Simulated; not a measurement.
A crystal relaxed with r2SCAN has space group R-3m:H (No. 166) and a = 6.352 Å, c = 12.458 Å.

```
atom  site       x       y       z
  Xx    3a  0.0000  0.0000  0.0000
   I    3b  0.3333  0.6667  0.1667
  Cl    6c  0.3333  0.6667  0.3722
```

The r2SCAN gap is indirect, 2.54 eV (F to Γ–T (0.43 of the way from Γ)), below the direct gap of 2.80 eV at k = (1/6, -1/2, -1/2). HSE06 gives an indirect gap of 3.34 eV, from F to Γ–T (0.43 of the way from Γ); the least direct gap is 3.65 eV at k = (1/4, -1/2, -1/2). With PBE the valence top lies at F and the conduction bottom at Γ–T (0.40 of the way from Γ), 2.21 eV higher; the smallest vertical gap, at k = (1/3, -1/2, -1/2), is 2.49 eV. Meshes: r2SCAN 6×6×6, HSE06 4×4×4, PBE 6×6×6. r2SCAN's ε∞ is 2.6 along x and y, 4.3 along z.

Problem. Which element is Xx?
A. H
B. Cs
C. Li
D. Rb

Solution. B. Xx is Cs: CsICl2 (R-3m) from a database of computed structures. Cs has 8 Cl at 3.67–3.70 Å; I has 2 Cl at 2.56 Å; Cl has 1 I at 2.56 Å and 4 Cs at 3.67–3.70 Å.

The values are computed, spin-unpolarised, and not measurements.

Spin-orbit coupling is left out, which matters wherever the heavy atoms make up the band edges.

Where an edge lies off the special points, it is a point of the mesh or the k point where a search put PBE's edge or least direct gap, reused for the other functionals, whose own edges may lie a little apart; PBE's own value is read along its path and can be a few hundredths of an eV high.

Coordinates of k points refer to the reciprocal vectors of the primitive cell of the runs.

The meshes of the hybrids are coarse, so their gaps aren't converged to the digits shown.

Time and hardware: 8 timed runs behind this (inputs of 4 atoms) needed 2.4 s to 2 min of wall time each (median 13 s), on 2 threads of Intel Xeon 6975P-C (Granite Rapids). Of these: PBE band structure, 4.8 s; r2SCAN single point, 7.1 s; PBE relaxation, 9.5 s; r2SCAN relaxation, 16 s; HSE06 single point, 2 min. Launch command: `dft run input.yaml --threads 2 --pin off --max-ram 2211MiB --backend cpu --events-out ev --progress --plain --runs-dir out`. This isn't a like-for-like benchmark. The hosts were shared, and the program was a development build.
